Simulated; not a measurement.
# NaScB4H16: field gradients at two levels of theory

Cell: a computed structure from the Materials Project (it need not be an observed phase), taken as it stands.

Space group Cmcm (No. 63); a = 8.2270, b = 11.8111, c = 8.7349 Å.

```csv
site,Wyckoff,site symmetry,x,y,z
Na,4a,2/m..,0.0000,0.0000,0.0000
Sc,4c,m2m,0.5000,0.1407,0.2500
B5,8f,m..,0.5000,0.2517,0.4665
B9,8g,..m,0.7302,0.0263,0.2500
H13,8f,m..,0.5000,0.1496,0.4982
H17,16h,1,0.6210,0.2684,0.3850
H25,8f,m..,0.5000,0.3074,0.5818
H29,16h,1,0.6456,0.0072,0.3636
H37,8g,..m,0.8509,0.9680,0.2500
H41,8g,..m,0.7630,0.1285,0.2500
```

One atom of each set is listed; the run and its k-mesh use a cell of 44 atoms with edges of 7.20, 7.20, 8.73 Å.

First run. Level of theory: DFT, PBE, plane waves and PAW, scalar-relativistic, 420 eV cutoff, Γ-centred 4×4×3 k-points, Fermi–Dirac smearing 0.02 eV.

```tsv
site	V_zz (10²¹ V/m²)	η
Na	-0.48	0.66
Sc	-0.38	0.56
B5	-0.66	0.13
B9	-0.36	0.15
H13	1.60	0.20
H17	1.55	0.23
H25	1.94	0.06
H29	1.62	0.19
H37	1.91	0.07
H41	1.56	0.23
```

Second run. The same atoms and settings, except that the functional is r2SCAN and the cutoff is 500 eV.

**Question.** What does the second run give?

**Answer.** 

| site | V_zz | η | change of V_zz |
| --- | --- | --- | --- |
| Na | -0.52 | 0.69 | -0.04 |
| Sc | -0.38 | 0.53 | 0.00 |
| B5 | -0.70 | 0.14 | -0.04 |
| B9 | -0.39 | 0.14 | -0.03 |
| H13 | 1.59 | 0.21 | -0.01 |
| H17 | 1.54 | 0.24 | -0.01 |
| H25 | 1.93 | 0.06 | -0.01 |
| H29 | 1.61 | 0.20 | -0.01 |
| H37 | 1.90 | 0.07 | -0.01 |
| H41 | 1.55 | 0.24 | -0.01 |

The largest change of V_zz is on Na, from -0.48 to -0.52. In per cent, |V_zz| changes by +6 on B, -1 to 0 on H (all sites that start above 0.5).

The lattice is static: at room temperature BH₄ may turn and average the couplings of its hydrogen.

Time and hardware: of two timed runs behind this (inputs of 44 atoms), the shorter took 55 s of wall time and the longer 1.9 min, on one thread of Arm Neoverse V1. Launch command: `dft run input.yaml --threads 1 --pin off --max-ram 2560MiB --backend cpu --events-out ev --progress --plain --runs-dir out`. The hosts were shared, and the program was a development build.
